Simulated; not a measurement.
Runs of the program on TePt. The structure is hexagonal, space group P6_3/mmc (No. 194). Conventional cell: a = 4.263 Å, b = 4.263 Å, c = 5.662 Å, α = 90.00°, β = 90.00°, γ = 120.00°. Pt (site symmetry -3m) is surrounded by 2 Pt at 2.83 Å and 6 Te at 2.84 Å. Around Te (site symmetry -6m2) lie 6 Pt at 2.84 Å. Measurements of this composition are mostly on another form, of space group No. 166.

```csv
screening (1/Å),gap on the mesh (eV),pressure (GPa)
0.1,none,-4.3
0.3,none,-3.5
0.15,none,-4.2
0.2,none,(a)
```

Alike in all rows: task single point; level HSE06 form with a typed share of exact exchange; potentials or basis built-in PAW; no spin polarisation; cell as given; k mesh 4 × 4 × 3; cutoff (eV) 420; smearing fermi-dirac 0.05 eV; the mesh is coarse, so values aren't converged.

Task: Estimate the missing entries.

Result: (a) -4.0.

Caveats: all runs use coarse meshes; the PAW data sets come from PBE, with cores solved anew for the run's functional, which leaves a small shift of forces and pressure; the thresholds are loose for stress.

A k mesh can miss the band edges, and the runs leave out spin-orbit coupling on Pt, Te.

A gap of «none» marks a metal or a gap under the smearing width.

Time and hardware: 4 timed runs behind this (inputs of 4 atoms) took 29 to 30 s of wall time each, on 2 threads of Intel Xeon Platinum 8259CL (Skylake/Cascade Lake). Launch command: `dft run input.yaml --threads 2 --pin off --max-ram 5632MiB --backend cpu --events-out ev --progress --plain --runs-dir out`. The hosts were shared with other jobs. The program was a development build.
